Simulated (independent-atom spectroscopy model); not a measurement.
## HoP: ion backscattering

Material: HoP, density 7.308 g/cm³ (from a cell in the Crystallography Open Database). Calculated for a thin film: kinematic factor at the mean atomic weight, Rutherford cross section in the laboratory frame with L'Ecuyer screening, area = atoms × cross section. Energy loss, isotope splitting and nuclear resonances are left out, resolution is ideal, and atoms about as light as the ion give no peak.

Conditions: 2 MeV ⁴He ions, scattering angle 120°.

```tsv
energy (keV)	assignment	relative intensity	kinematic factor	cross section (b/sr)
1354	P	5.0	0.6770	0.508
1860	Ho	100.0	0.9298	10.2
```
